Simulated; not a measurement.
A plane-wave DFT run (scalar-relativistic PAW potentials unless the input names others): input and command.

```yaml
crystal:
  lattice:
    - [0.0003213708, -2.8314799595, -2.8316214234]
    - [-2.8315689598, 0.0002722482, -2.8315723008]
    - [2.82450866, 2.824272292, -5.6563565503]
  atoms:
    - { symbol: Ga, position: [0.0004058032, 0.0002457897, -0.0001568061] }
    - { symbol: Ga, position: [0.4996962301, 0.4998306673, 0.4998466283] }
    - { symbol: As, position: [0.3752753304, 0.3751499403, 0.8751762133] }
    - { symbol: As, position: [0.8746226363, 0.8747736028, 0.3751339644] }
basis:
  ecutwfc: 420
kpoints:
  mp_grid: { grid: [6, 6, 8] }
hamiltonian:
  xc: pbesol
scf:
  occupations: { method: cold, width: 0.01 }
output:
  forces: true
  eigenvalues: true
  stress: true
```

```bash
dft run input.yaml --threads 1 --pin off --max-ram 2560MiB --backend cpu --events-out ev --progress --plain --runs-dir out
```

Abridged log:
```
Pseudopotentials: kind: paw
Pseudopotential: Ga, paw, valence charge 13, recommended cutoff 420 eV (normal)
Pseudopotential: As, paw, valence charge 15, recommended cutoff 420 eV (normal)
Functional definition: PBEsol
Crystal: 4 atoms, lattice volume = 90.645 Å³
Basis set: ecut = 420 eV, 1779 PW (Γ), exchange–correlation on 54×54×96 points (8 copies of the dense FFT grid, shifted against one another)
Bands: 34, of which v1, the nominal top of the filled ones, is band 28 counted from 1 (27 counted from 0)
Symmetry: 1 space group operations
Space group: P1 (ITA 1), of the structure as read, at distance tolerance 4.5e-5 Å
k-points: 148 of 288 (time reversal used)
Initial density: superposition of atomic densities (neutral atoms: chi_scale 0, normalization atom), corrected by the library's trained network
Initial wavefunctions: pseudopotential atomic-orbital guess
Functional: x = pbesol(κ = 0.804, μ = 0.12345679), c = pbesol(β = 0.046)
SCF iter   1: F=—  HF=-17113.700844 eV  |F-HF|=—  |Δ(HF+E_count)|=         —  Δρ=3.15e-3  dr2=1.45e-2  ethr=1.77e-3  ⟨swp⟩=6.2  Hψ=18445  notcnv=0
SCF iter   2: F=—  HF=-17113.695024 eV  |F-HF|=—  |Δ(HF+E_count)|=   5.82e-3  S|Δr|=    0.00e0  Δρ=1.66e-3  dr2=3.75e-3  ethr=2.59e-5  ⟨swp⟩=2.5  Hψ=9335  notcnv=0  defer=216
SCF iter   3: F=—  HF=-17113.694617 eV  |F-HF|=—  |Δ(HF+E_count)|=   4.07e-4  S|Δr|=    0.00e0  Δρ=5.79e-4  dr2=4.24e-4  ethr=6.70e-6  ⟨swp⟩=2.0  Hψ=8152  notcnv=0  defer=68
automatic band count: iteration 3 solves 33 bands in place of 34: the levels show a gap, and the empty bands left out lie too high to hold charge; the band table lists the bands solved (type scf.n_extra_bands for more)
SCF iter   4: F=—  HF=-17113.694626 eV  |F-HF|=—  |Δ(HF+E_count)|=   8.69e-6  S|Δr|=    0.00e0  Δρ=2.59e-4  dr2=1.01e-4  ethr=7.57e-7  ⟨swp⟩=2.0  Hψ=8152  notcnv=0  defer=68
SCF iter   5: F=—  HF=-17113.694624 eV  |F-HF|=—  |Δ(HF+E_count)|=   1.50e-6  S|Δr|=    0.00e0  Δρ=1.24e-4  dr2=1.39e-5  ethr=1.80e-7  ⟨swp⟩=2.0  Hψ=7480  notcnv=0  defer=68
SCF iter   6: F=—  HF=-17113.694635 eV  |F-HF|=—  |Δ(HF+E_count)|=   1.07e-5  S|Δr|=    0.00e0  Δρ=1.96e-5  dr2=2.49e-7  ethr=2.49e-8  ⟨swp⟩=2.0  Hψ=7474  notcnv=0  defer=68
SCF iter   7: F=-17113.694635 eV  HF=-17113.694635 eV  |F-HF|=2.08e-8  |Δ(HF+E_count)|=   5.92e-7  S|Δr|=    0.00e0  Δρ=5.23e-6  dr2=1.81e-8  ethr=1.79e-10  ⟨swp⟩=6.2  Hψ=20875  notcnv=0
SCF 1 converged in 7 iterations: F = -17113.694635 eV  dr2 = 1.81e-8
SCF converged after 7 iterations
Stability not checked: this state was not tested for a lower state beside it, because cold or Methfessel-Paxton smearing, or corrected tetrahedra, fill the levels in a way that the test cannot read (fill_not_monotonic; see scf.lower_state_search)
Free energy (F): -17113.694635 eV
Harris-Foulkes:  -17113.694635 eV  (|F-HF|=2.08e-8)
Internal energy: -17113.694635 eV  (E = F + TS)
E sigma→0 (E₀):  -17113.694635 eV
Fermi energy:    8.230990 eV
Step filling:    the computed levels leave a gap of 0.4078 eV = 40.8 smearing widths at the electron count; against every level under it full and every level over it empty, smearing changes F+E_penalty+E_count by +6.68e-188 meV and its σ→0 estimate by -3.86e-183 meV
--- Forces (eV/Å), atoms counted from 1 ---
  atom   1  Ga    -0.00186550    -0.00058190     0.00363589
  atom   2  Ga    -0.00276575    -0.00223489     0.00073510
  atom   3  As     0.00177854     0.00119100     0.00009503
  atom   4  As     0.00285238     0.00162533    -0.00446552
--- Stress (GPa, compression-positive) ---
       -0.020524       0.011612       0.003201
        0.011612      -0.017570      -0.001191
        0.003201      -0.001191      -0.020271
  P = ⅓ Tr σ = -0.0195 GPa (-0.195 kbar)
```

Apart from outputs, empty bands and the relaxation, which only the reference makes, the input differs from a reference run on usual settings in scf.occupations.method: "gaussian" → "cold"; scf.occupations.width: 0.05 → 0.01. The reference, at the same geometry, ended its own course with pressure -0.02 GPa, largest force 0.006 eV/Å, gap on the mesh 0.41 eV. This run converged in 7 SCF iterations with an energy at zero smearing within 0.01 meV/atom of the reference's, pressure -0.02 GPa, largest force 0.006 eV/Å, gap on the mesh 0.41 eV.

It took 43 s on 1 thread of Intel(R) Xeon(R) Platinum 8259CL CPU @ 2.50GHz (Skylake/Cascade Lake), on a shared host, peak memory 0.61 GiB.